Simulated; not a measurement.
# TiAg: further runs

One slab, TiAg, is run at these levels: PBE; tasks: electrostatic potential.

Program: an electronic-structure code. These are calculated values, not measurements. Logs are shortened: lines on timing, memory, paths and dates and some standing lists are left out, and cuts for length are marked.

### Step 1. The cell of the first run

The cell holds a slab with vacuum, 8 atoms: a = 2.904 Å, b = 2.904 Å, c = 29.204 Å, α = 90.00°, β = 90.00°, γ = 90.00°.

### Step 2. Electrostatic potential, PBE (the (0 0 1) slab of TiAg, cut from the database cell, not relaxed)

The input, input.yaml:

```yaml
crystal:
  lattice:
    - [2.90381219, 0.0, 0.0]
    - [0.0, 2.90381219, 0.0]
    - [0.0, 0.0, 29.2037884388]
  atoms:
    - { symbol: Ag, position: [0.5, 0.0, 0.2568159955] }
    - { symbol: Ti, position: [0.0, 0.5, 0.3283130643] }
    - { symbol: Ti, position: [0.5, 0.0, 0.3932058425] }
    - { symbol: Ag, position: [0.0, 0.5, 0.4647029113] }
    - { symbol: Ag, position: [0.5, 0.0, 0.5352970887] }
    - { symbol: Ti, position: [0.0, 0.5, 0.6067941575] }
    - { symbol: Ti, position: [0.5, 0.0, 0.6716869357] }
    - { symbol: Ag, position: [0.0, 0.5, 0.7431840045] }
hamiltonian:
  xc: pbe
  pseudopotentials: { kind: paw }
kpoints:
  mp_grid: { grid: [9, 9, 1] }
scf:
  occupations: { method: fermi_dirac, width: 0.05 }
output:
  forces: true
  eigenvalues: true
  write_density: true
  write_potential: true
  elf: true
  volumetric_format: npy
efield:
  axis: 3
  dipole_correction: true
  ramp_width: 0.04
```

Potentials or basis: built-in PAW.

Started as:

```bash
> dft run input.yaml --threads 4 --pin off --max-ram 11264MiB --backend cpu --events-out ev --progress --plain --runs-dir out
```

Standard output:

```text
Warning: RAYON_NUM_THREADS=4 ignored (pool sized by the plan → 4); use --threads N
Engine: dft, aarch64-unknown-linux-gnu
Pseudopotentials: kind: paw
Pseudopotential: Ag, paw, valence charge 19, recommended cutoff 420 eV (normal), Ag.paw
Pseudopotential: Ti, paw, valence charge 12, recommended cutoff 420 eV (normal), Ti.paw
Functional definition: PBE
  parameter kappa = 0.804
  parameter beta = 0.06672455060314922
  exchange = pbe_x(kappa = kappa, mu = beta*pi^2/3)
  correlation = pbe_c(beta = beta)
Crystal: 8 atoms, lattice volume = 246.250 Å³
Basis set: ecut = 420 eV, 4757 PW (Γ), exchange–correlation on 40×40×400 points (8 copies of the dense FFT grid, shifted against one another)
Bands: 75, of which v1, the nominal top of the filled ones, is band 62 counted from 1 (61 counted from 0)
Symmetry: 8 space group operations
k-points: 15 of 81
Non-local potential: Ag, projectors of the file, l = 0: 3, l = 1: 2, l = 2: 2, l = 3: 1
Non-local potential: Ti, projectors of the file, l = 0: 3, l = 1: 2, l = 2: 3, l = 3: 1
PAW form: soft (Blöchl's): semilocal exchange-correlation on the pseudo side does not see the compensation charge
PAW one-centre angular grid: Ag, 590 points (default); XC on 64 Gauss nodes
PAW one-centre angular grid: Ti, 590 points (default); XC on 64 Gauss nodes
Initial density: superposition of atomic densities (neutral atoms: chi_scale 0, normalization atom), corrected by the library's trained network
Initial wavefunctions: pseudopotential atomic-orbital guess
Functional: x = pbe(κ = 0.804, μ = 0.2195149727645171), c = pbe(β = 0.06672455060314922)
SCF iter   1: F=—  HF=-40360.708635 eV  |F-HF|=—  |Δ(HF+E_count)|=         —  Δρ=7.98e-3  dr2=1.56e0  ethr=1.77e-3  p=-0.000 e·Å  D=-1.15e-13 V/Å  ΔV_dip=0.00 eV  dr2_dipole=2.35e-8  V_vac-E_F(+/−)=3.70/3.70 eV  ⟨swp⟩=5.9  Hψ=4004  notcnv=0  defer=1
[... 20 lines left out ...]
Work function:   Φ+ = 3.6805 eV   Φ− = 3.6805 eV
Levels:          The Fermi level and band energies are counted from a zero that moves with the ramp; work functions are not
--- Per-component energies (eV) ---
  E_band       = -2681.861406
  E_kinetic    = 3197.797384
  E_local      = -165877.155083  (includes V_loc(G=0)·N_el)
  E_nonlocal   = 348.905857
  E_hartree    = 81701.466877
  E_xc         = -1129.777349
  E_vxc        = -1427.781161  (∫ρ·V_xc dr)
  E_paw        = -19795.992522  (= ΣΔE_a)
  E_vpaw       = -2326.558686  (= ΣTr[D̂ρ^β])
  E_aug_tail   = 0.001746  (compensation charges beyond the density's cutoff)
  E_efield     = 0.000000  (sawtooth field / dipole correction)
  E_vefield    = 0.000000  (∫n·V_field dr)
  E_ewald      = 61194.129343
  E_smearing   = -0.050582  (= −TS)
  E_closure    = -0.000000  (closes the sum)
  Σ components = -40360.674329   (vs F -40360.674329, Δ=0.00e0)
--- Forces (eV/Å), atoms counted from 1 ---
  atom   1  Ag     0.00000000     0.00000000     0.07050859
  atom   2  Ti    -0.00000000    -0.00000000    -0.11247604
  atom   3  Ti    -0.00000000     0.00000000    -0.08634350
  atom   4  Ag    -0.00000000     0.00000000    -0.12275433
  atom   5  Ag     0.00000000     0.00000000     0.12275414
  atom   6  Ti     0.00000000    -0.00000000     0.08634386
  atom   7  Ti     0.00000000     0.00000000     0.11247543
  atom   8  Ag    -0.00000000    -0.00000000    -0.07050801
  max |Σ_I F_I| component: 1.57e-7 eV/Å
--- Band table (eV; the first three rows and the last of 15) ---
  k-point 0: bands = ["-85.3276", "-85.3173", "-85.1259", "-85.1259", "-49.9272", "-49.9272", "-49.7857", "-49.7856", "-48.8267", "-48.7580", "-48.7580", "-48.7553", "-48.7292", "-48.7292", "-48.6064", "-48.6064", "-48.5542", "-48.5542", "-48.5542", "-48.5542", "-26.3048", "-26.3048", "-26.0294", "-26.0294", "-26.0294", "-26.0294", "-25.9079", "-25.9078", "-25.8366", "-25.8366", "-25.8366", "-25.8366", "-0.2679", "0.6100", "0.7804", "0.7919", "0.8535", "1.3108", "1.3109", "1.4599", "1.4822", "1.6061", "2.1367", "2.2937", "2.2937", "2.3020", "2.9708", "2.9708", "2.9708", "2.9708", "3.1002", "3.2365", "3.2365", "3.4620", "3.4677", "3.4677", "3.8657", "4.8153", "4.9963", "5.4922", "5.4991", "6.0758", "7.1435", "7.1505", "7.6740", "8.0141", "8.1900", "8.1900", "8.2112", "8.2112", "8.4620", "9.2737", "9.3876", "9.3881", "9.4268"]
  k-point 1: bands = ["-85.3267", "-85.3170", "-85.1253", "-85.1253", "-49.9190", "-49.9190", "-49.7840", "-49.7840", "-48.8251", "-48.7728", "-48.7564", "-48.7505", "-48.7382", "-48.7293", "-48.6057", "-48.6057", "-48.5636", "-48.5636", "-48.5535", "-48.5535", "-26.2993", "-26.2992", "-26.0921", "-26.0921", "-26.0206", "-26.0206", "-25.8905", "-25.8904", "-25.8735", "-25.8735", "-25.8380", "-25.8380", "-0.0237", "0.7440", "0.9255", "0.9877", "1.0605", "1.4026", "1.4278", "1.5600", "1.5938", "1.7451", "2.0743", "2.2054", "2.3136", "2.6281", "2.8254", "2.8267", "2.8978", "2.9282", "2.9826", "2.9826", "3.3197", "3.3730", "3.3771", "3.3772", "4.1806", "4.9710", "5.1766", "5.6061", "5.6157", "6.1250", "7.2297", "7.2340", "7.5431", "7.8672", "8.2066", "8.2182", "8.3545", "8.4191", "8.6162", "8.9083", "8.9305", "9.1079", "9.1204"]
  k-point 2: bands = ["-85.3242", "-85.3164", "-85.1237", "-85.1237", "-49.8972", "-49.8972", "-49.7807", "-49.7807", "-48.8227", "-48.7975", "-48.7590", "-48.7520", "-48.7514", "-48.7300", "-48.6039", "-48.6039", "-48.5873", "-48.5873", "-48.5516", "-48.5516", "-26.2975", "-26.2975", "-26.2151", "-26.2151", "-25.9965", "-25.9965", "-25.9560", "-25.9559", "-25.8789", "-25.8789", "-25.8433", "-25.8433", "0.5634", "0.8712", "1.3176", "1.3413", "1.3990", "1.5977", "1.6663", "1.9630", "1.9903", "2.1243", "2.1271", "2.3217", "2.3473", "2.5080", "2.6594", "2.6608", "2.7317", "3.0104", "3.0104", "3.1585", "3.1586", "3.1863", "3.2007", "3.3584", "4.6899", "5.2941", "5.5531", "5.8770", "5.9652", "6.2302", "7.2383", "7.3582", "7.3992", "7.8713", "8.1125", "8.1980", "8.1995", "8.4779", "8.6571", "8.6697", "9.0262", "9.0569", "9.4248"]
  k-point 14: bands = ["-85.3124", "-85.3121", "-85.1157", "-85.1157", "-49.8081", "-49.8081", "-49.7425", "-49.7425", "-48.8354", "-48.8353", "-48.7971", "-48.7935", "-48.7788", "-48.7749", "-48.6251", "-48.6251", "-48.6250", "-48.6250", "-48.5940", "-48.5940", "-26.3890", "-26.3890", "-26.3872", "-26.3872", "-26.1238", "-26.1238", "-26.0898", "-26.0898", "-26.0456", "-26.0456", "-25.9795", "-25.9795", "0.8300", "0.8356", "1.0117", "1.0127", "1.3718", "1.3719", "1.9736", "1.9737", "1.9868", "1.9870", "2.3914", "2.4332", "2.6650", "2.6662", "2.7939", "2.7956", "3.7190", "3.8253", "3.9291", "3.9291", "5.2393", "5.2620", "5.2967", "5.3236", "5.7970", "5.9041", "5.9613", "6.0288", "7.2598", "7.7607", "7.9651", "8.3163", "8.8683", "9.2446", "9.3855", "9.3931", "9.4586", "9.4645", "9.7519", "9.8437", "10.4909", "10.4916", "10.7979"]
```

rho_z.tsv:

```text
# z_ang	rho[e/angstrom^3]
# format = dft-planar-average/11
# lattice	2.903812190	0.000000000	0.000000000
# lattice	0.000000000	2.903812190	0.000000000
# lattice	0.000000000	0.000000000	29.203788439
# sites	8
# site	47	1.451906095	0.000000000	7.500000000
# site	22	0.000000000	1.451906095	9.587985272
# site	22	1.451906095	0.000000000	11.483100237
# site	47	0.000000000	1.451906095	13.571085508
# site	47	1.451906095	0.000000000	15.632702930
# site	22	0.000000000	1.451906095	17.720688202
# site	22	1.451906095	0.000000000	19.615803167
# site	47	0.000000000	1.451906095	21.703788439
0.000000	2.340383e-6
0.146019	-2.304292e-6
0.292038	2.312960e-6
0.438057	-2.263433e-6
0.584076	2.284354e-6
0.730095	-2.173608e-6
[... 192 lines left out ...]
28.911751	2.312845e-6
29.057769	-2.304243e-6
```

Wall time 8.3 s (4 threads of Arm Neoverse V2, shared host); peak memory 0.78 GiB.

Results:

```
Free energy                     : -40360.6743 eV
Largest force                   : 0.123 eV/Å
Band gap on the k mesh          : none (metal or under the smearing width)
Work function of the upper face : 3.68 eV
Work function of the lower face : 3.68 eV
Dipole across the slab          : 0.000 e·Å
```

Forces in eV/Å, atoms in the order of the input:
```
Ag   0.000  0.000  0.071
Ti   0.000  0.000 -0.112
Ti   0.000  0.000 -0.086
Ag   0.000  0.000 -0.123
Ag   0.000  0.000  0.123
Ti   0.000  0.000  0.086
Ti   0.000  0.000  0.112
Ag   0.000  0.000 -0.071
```

Levels at points of the mesh, in eV from the Fermi level:
```csv
k point,band 59,band 60,band 61,band 62,band 63,band 64,band 65,band 66
"(0.00, 0.00, 0.00)",-2.15,-1.65,-1.64,-1.07,0.00,0.01,0.53,0.87
```

### Step 3. Electrostatic potential, PBE (the (0 0 1) slab of TiAg, cut from the database cell, not relaxed)

Edit input.yaml of step 2 so:

```diff
@@ -28,5 +28 @@
   volumetric_format: npy
-efield:
-  axis: 3
-  dipole_correction: true
-  ramp_width: 0.04
```

Potentials or basis: built-in PAW.

Started as:

```bash
> dft run input.yaml --threads 4 --pin off --max-ram 11264MiB --backend cpu --events-out ev --progress --plain --runs-dir out
```

Standard output:

```text
Warning: RAYON_NUM_THREADS=4 ignored (pool sized by the plan → 4); use --threads N
[... 9 set-up lines as earlier in the session ...]
Crystal: 8 atoms, lattice volume = 246.250 Å³
Basis set: ecut = 420 eV, 4757 PW (Γ), exchange–correlation on 40×40×400 points (8 copies of the dense FFT grid, shifted against one another)
Bands: 75, of which v1, the nominal top of the filled ones, is band 62 counted from 1 (61 counted from 0)
Symmetry: 16 space group operations
Space group: P4/nmm (ITA 129), of the structure as read, at distance tolerance 6.3e-5 Å
k-points: 15 of 81
[... 8 set-up lines as earlier in the session ...]
SCF iter   1: F=—  HF=-40360.709424 eV  |F-HF|=—  |Δ(HF+E_count)|=         —  Δρ=7.98e-3  dr2=1.56e0  ethr=1.77e-3  ⟨swp⟩=5.9  Hψ=4012  notcnv=0  defer=1
preconditioner: auto → LDOS  [metal: Δε(μ)=0.008 eV  Ē_g=5.246 eV  σ=0.050 eV  W_gap=0.04  n_scr=66 (ndim 8)  ℏωp=18.3 eV  f_vac=0.410  D(μ)=5.78/eV (n_scr^D=18)  β→1.0]
SCF iter   2: F=—  HF=-40360.685335 eV  |F-HF|=—  |Δ(HF+E_count)|=   2.41e-2  Δρ=4.84e-3  dr2=2.28e-1  ethr=1.26e-3  ⟨swp⟩=2.0  Hψ=1446  notcnv=0  defer=16
SCF iter   3: F=—  HF=-40360.675407 eV  |F-HF|=—  |Δ(HF+E_count)|=   9.93e-3  Δρ=1.33e-3  dr2=1.91e-2  ethr=1.84e-4  ⟨swp⟩=2.1  Hψ=1558  notcnv=0  defer=16
SCF iter   4: F=—  HF=-40360.674649 eV  |F-HF|=—  |Δ(HF+E_count)|=   7.58e-4  Δρ=3.10e-4  dr2=2.35e-4  ethr=1.54e-5  ⟨swp⟩=1.9  Hψ=1365  notcnv=0  defer=16
SCF iter   5: F=—  HF=-40360.674650 eV  |F-HF|=—  |Δ(HF+E_count)|=   1.05e-6  Δρ=1.50e-4  dr2=5.93e-5  ethr=1.90e-7  ⟨swp⟩=2.9  Hψ=2191  notcnv=0  defer=16
SCF iter   6: F=—  HF=-40360.674327 eV  |F-HF|=—  |Δ(HF+E_count)|=   3.22e-4  Δρ=3.45e-5  dr2=3.01e-6  ethr=4.78e-8  ⟨swp⟩=2.1  Hψ=1599  notcnv=0  defer=16
SCF iter   7: F=—  HF=-40360.674329 eV  |F-HF|=—  |Δ(HF+E_count)|=   1.56e-6  Δρ=1.31e-5  dr2=4.80e-7  ethr=2.43e-9  ⟨swp⟩=2.4  Hψ=1872  notcnv=0  defer=16
SCF iter   8: F=-40360.674329 eV  HF=-40360.674329 eV  |F-HF|=1.32e-8  |Δ(HF+E_count)|=   2.58e-7  Δρ=4.69e-6  dr2=5.21e-8  ethr=8.06e-11  ⟨swp⟩=14.6  Hψ=8098  notcnv=0
SCF 1 converged in 8 iterations: F = -40360.674329 eV  dr2 = 5.21e-8
WARN: The output density's exchange-correlation potential varies sharply where the density is thin. Do not read a vacuum level from v_tot or v_xc, or from such a field of the output density. On a cell that repeats whose density bears no net charge and no dipole along the vacuum's axis use v_es (v_loc + v_h of the components); under efield.dipole_correction with no amplitude use v_es + v_field, which holds any external_charges[].barrier, or the levels of the report's work_function block, which leave it out; under a non-zero efield.amplitude the vacuum is tilted and has no level; on a cell that repeats and bears such a dipole with no correction it is tilted too, and efield.dipole_correction with no amplitude gives each side of its ramp a level where efield: is served; in a cell that repeats whose density bears a net charge (total_charge, or a fill off its count) it is curved and has none; of a slab under crystal.periodic whose density bears no net charge use v_es, which has a level on each side, short of where the two are joined; of another it falls or rises all the way out and has none; of a slab beside external_charges read slab_vacuum_level instead, which it has where they leave it neutral. The grid or the basis barely resolves most such structure, and the values can differ between equally converged runs; as a rule a tighter scf.convergence.dr2_threshold does not remove it. Where the density itself ripples (under the LDA too) a higher basis.ecutwfc lessens it. The files hold the spikes' plane waves up to the density's cutoff. Files: v_tot_of_output_density and the like, and their columns of v_z.tsv (output.write_potential); v_xc_of_output_density and the like, and their columns of v_comp_z.tsv (output.write_potential_components). Measured: with its Gaussian average of σ = 0.25 Å subtracted twice, the exchange-correlation potential is over 0.1 eV at 16 of the grid points where the equally averaged density (valence and model cores) is under 1e-3 e/Å³, and 0.140 eV at the most among them, at an averaged density of 1.7e-8 e/Å³. See output.write_potential in the manual, Limitations
SCF converged after 8 iterations
Free energy (F): -40360.674329 eV
Harris-Foulkes:  -40360.674329 eV  (|F-HF|=1.32e-8)
Internal energy: -40360.623747 eV  (E = F + TS)
E sigma→0 (E₀):  -40360.649038 eV
Entropy (-TS):   -0.050582 eV (-6.323 meV/atom)
Fermi energy:    7.143523 eV
--- Per-component energies (eV) ---
  E_band       = -2681.860007
  E_kinetic    = 3197.797307
  E_local      = -165877.159733  (includes V_loc(G=0)·N_el)
  E_nonlocal   = 348.905587
  E_hartree    = 81701.471696
  E_xc         = -1129.777371
  E_vxc        = -1427.781191  (∫ρ·V_xc dr)
  E_paw        = -19795.992323  (= ΣΔE_a)
  E_vpaw       = -2326.558473  (= ΣTr[D̂ρ^β])
  E_aug_tail   = 0.001746  (compensation charges beyond the density's cutoff)
  E_ewald      = 61194.129343
  E_smearing   = -0.050582  (= −TS)
  E_closure    = -0.000000  (closes the sum)
  Σ components = -40360.674329   (vs F -40360.674329, Δ=0.00e0)
--- Forces (eV/Å), atoms counted from 1 ---
  atom   1  Ag     0.00000000    -0.00000000     0.07050939
  atom   2  Ti     0.00000000     0.00000000    -0.11246869
  atom   3  Ti    -0.00000000     0.00000000    -0.08633412
  atom   4  Ag    -0.00000000     0.00000000    -0.12275909
  atom   5  Ag     0.00000000     0.00000000     0.12275909
  atom   6  Ti     0.00000000     0.00000000     0.08633412
  atom   7  Ti    -0.00000000     0.00000000     0.11246869
  atom   8  Ag     0.00000000     0.00000000    -0.07050939
  max |Σ_I F_I| component: 2.78e-17 eV/Å
--- Band table (eV; the first three rows and the last of 15) ---
  k-point 0: bands = ["-85.3276", "-85.3173", "-85.1259", "-85.1259", "-49.9272", "-49.9272", "-49.7857", "-49.7856", "-48.8267", "-48.7579", "-48.7579", "-48.7553", "-48.7292", "-48.7292", "-48.6063", "-48.6063", "-48.5542", "-48.5542", "-48.5542", "-48.5542", "-26.3048", "-26.3048", "-26.0294", "-26.0294", "-26.0294", "-26.0294", "-25.9079", "-25.9078", "-25.8366", "-25.8366", "-25.8366", "-25.8366", "-0.2679", "0.6100", "0.7804", "0.7919", "0.8535", "1.3109", "1.3109", "1.4599", "1.4822", "1.6061", "2.1367", "2.2937", "2.2937", "2.3020", "2.9708", "2.9708", "2.9708", "2.9708", "3.1003", "3.2365", "3.2365", "3.4620", "3.4677", "3.4678", "3.8657", "4.8153", "4.9963", "5.4922", "5.4991", "6.0758", "7.1435", "7.1505", "7.6740", "8.0141", "8.1900", "8.1900", "8.2112", "8.2112", "8.4620", "9.2737", "9.3876", "9.3881", "9.4268"]
  k-point 1: bands = ["-85.3266", "-85.3170", "-85.1253", "-85.1253", "-49.9190", "-49.9190", "-49.7840", "-49.7840", "-48.8251", "-48.7727", "-48.7564", "-48.7505", "-48.7382", "-48.7293", "-48.6057", "-48.6056", "-48.5636", "-48.5636", "-48.5534", "-48.5534", "-26.2993", "-26.2992", "-26.0921", "-26.0921", "-26.0206", "-26.0206", "-25.8905", "-25.8904", "-25.8735", "-25.8735", "-25.8380", "-25.8380", "-0.0237", "0.7440", "0.9255", "0.9877", "1.0605", "1.4026", "1.4278", "1.5600", "1.5938", "1.7451", "2.0743", "2.2054", "2.3136", "2.6281", "2.8254", "2.8267", "2.8979", "2.9282", "2.9826", "2.9826", "3.3197", "3.3730", "3.3771", "3.3772", "4.1806", "4.9710", "5.1766", "5.6061", "5.6157", "6.1250", "7.2297", "7.2341", "7.5431", "7.8672", "8.2066", "8.2183", "8.3545", "8.4191", "8.6162", "8.9083", "8.9305", "9.1079", "9.1204"]
  k-point 2: bands = ["-85.3242", "-85.3163", "-85.1237", "-85.1237", "-49.8972", "-49.8972", "-49.7807", "-49.7807", "-48.8227", "-48.7975", "-48.7589", "-48.7520", "-48.7514", "-48.7299", "-48.6039", "-48.6039", "-48.5873", "-48.5873", "-48.5516", "-48.5516", "-26.2975", "-26.2975", "-26.2151", "-26.2151", "-25.9965", "-25.9965", "-25.9559", "-25.9559", "-25.8789", "-25.8789", "-25.8433", "-25.8433", "0.5634", "0.8712", "1.3176", "1.3413", "1.3990", "1.5977", "1.6663", "1.9630", "1.9903", "2.1243", "2.1271", "2.3217", "2.3473", "2.5080", "2.6594", "2.6608", "2.7317", "3.0104", "3.0104", "3.1586", "3.1586", "3.1863", "3.2008", "3.3585", "4.6899", "5.2941", "5.5531", "5.8770", "5.9652", "6.2302", "7.2383", "7.3582", "7.3992", "7.8713", "8.1125", "8.1980", "8.1995", "8.4780", "8.6571", "8.6698", "9.0263", "9.0569", "9.4248"]
  k-point 14: bands = ["-85.3124", "-85.3121", "-85.1157", "-85.1157", "-49.8080", "-49.8080", "-49.7425", "-49.7425", "-48.8354", "-48.8353", "-48.7971", "-48.7935", "-48.7788", "-48.7748", "-48.6251", "-48.6251", "-48.6250", "-48.6250", "-48.5940", "-48.5940", "-26.3890", "-26.3890", "-26.3872", "-26.3872", "-26.1238", "-26.1238", "-26.0898", "-26.0898", "-26.0456", "-26.0456", "-25.9795", "-25.9795", "0.8300", "0.8356", "1.0118", "1.0127", "1.3718", "1.3719", "1.9736", "1.9737", "1.9868", "1.9870", "2.3914", "2.4332", "2.6650", "2.6662", "2.7939", "2.7956", "3.7190", "3.8253", "3.9291", "3.9291", "5.2393", "5.2620", "5.2967", "5.3236", "5.7970", "5.9041", "5.9613", "6.0288", "7.2598", "7.7607", "7.9651", "8.3163", "8.8683", "9.2446", "9.3856", "9.3931", "9.4586", "9.4645", "9.7519", "9.8437", "10.4909", "10.4916", "10.7979"]
```

Wall time 4.7 s (4 threads of Arm Neoverse V2, shared host); peak memory 0.82 GiB.

Results:

- Free energy: -40360.6743 eV
- Largest force: 0.123 eV/Å
- Band gap on the k mesh: none (metal or under the smearing width)

Forces in eV/Å, atoms in the order of the input:
```
Ag   0.000  0.000  0.071
Ti   0.000  0.000 -0.112
Ti   0.000  0.000 -0.086
Ag   0.000  0.000 -0.123
Ag   0.000  0.000  0.123
Ti   0.000  0.000  0.086
Ti   0.000  0.000  0.112
Ag   0.000  0.000 -0.071
```

[end of part 1 of 2]
